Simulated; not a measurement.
Input and command of a calculation (plane waves; scalar-relativistic PAW potentials unless the input names others):

```yaml
crystal:
  lattice:
    - [3.1178255418, 0.0, 0.0]
    - [-1.5589127709, 2.7001161238, 0.0]
    - [0.0, 0.0, 11.9727023414]
  atoms:
    - { symbol: Mo, position: [0.6666666667, 0.3333333333, 0.2498137231] }
    - { symbol: Mo, position: [0.3333333333, 0.6666666667, 0.7501862769] }
    - { symbol: S, position: [0.3333333333, 0.6666666667, 0.3793029276] }
    - { symbol: S, position: [0.6666666667, 0.3333333333, 0.8796748025] }
    - { symbol: S, position: [0.3333333333, 0.6666666667, 0.1203251975] }
    - { symbol: S, position: [0.6666666667, 0.3333333333, 0.6206970724] }
basis:
  ecutwfc: 420
kpoints:
  mp_grid: { grid: [12, 12, 4] }
hamiltonian:
  xc: pbe
  dispersion: d3bj
scf:
  max_iter: 75
output:
  forces: true
  eigenvalues: true
  stress: true
relax:
  adjacent_minimum: "off"
  f_tol: 0.008
  max_steps: 40
```

```bash
dft run input.yaml --threads 1 --pin off --max-ram 2560MiB --backend cpu --events-out ev --progress --plain --runs-dir out
```

Task: Will this input run?

Result: The program refuses it, because of no occupation method (scf.occupations: {"method": "gaussian", "width": 0.02} → not typed). With the sound run's settings it is accepted.

Abridged log:
```
Error: YAML parse error: `scf.occupations.method` is required: fixed only where the cell keeps a band gap throughout the run, explicit beside scf.occupations.values (under evaluate: without them), else a smearing such as fermi_dirac (scf.occupations.width is optional; its entry in the input reference gives the default)
```